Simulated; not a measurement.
**Pt under changes of volume**

One of the cells (15.904 Å³/atom); the others are scaled copies at fixed shape and fractional positions:

```
Pt
1.0
    -1.58422    1.58422    1.58422
     1.58422   -1.58422    1.58422
     1.58422    1.58422   -1.58422
Pt
1
Direct
  0.00000 0.00000 0.00000
```

This isn't the form of Pt at room conditions, which is fcc.

- Program: an electronic-structure code
- Functional: r2SCAN
- Potentials or basis: all-electron LAPW, scalar-relativistic
- Cutoff: 277 eV (chosen from the basis error)
- Basis error allowed: 0.001 eV/atom
- k mesh: 12 × 12 × 12
- Occupations: fermi-dirac, width 0.05 eV
- Spin: no spin polarisation

| volume (Å³/atom) | energy over the lowest point (meV/atom) | pressure (GPa) |
| --- | --- | --- |
| 14.950 | 13.75 | 9.6 |
| 15.268 | ? | ? |
| 15.586 | 0.00 | -2.0 |
| 15.904 | 9.07 | -6.8 |
| 16.222 | 27.03 | -11.0 |
| 16.540 | 52.75 | -14.7 |
| 16.858 | 85.24 | -17.8 |

Task: What does the run at 15.268 Å³/atom give?

Result: Energy over the lowest point 1.09 meV/atom; pressure 3.4 GPa.

Worked out: A Birch-Murnaghan fit of order 3 (a polynomial in V^(-2/3)) to the other rows has its minimum at 15.46 Å³/atom with B0 = V·E''(V) = 262 GPa and B' = 5.5. It gives 1.07 meV/atom at 15.268 Å³/atom, against the run's 1.09, and -dE/dV = 3.3 GPa, against 3.4.

Energies are extrapolated to zero smearing.

Time and hardware: 7 timed runs behind this (r2SCAN single point) took 13 to 14 s of wall time each (median 13 s), on one thread of Arm Neoverse V2. Launch command: `dft run input.yaml --threads 1 --pin off --max-ram 3072MiB --backend cpu --events-out ev --progress --plain --runs-dir out`. The hosts were shared, and the program was a development build.
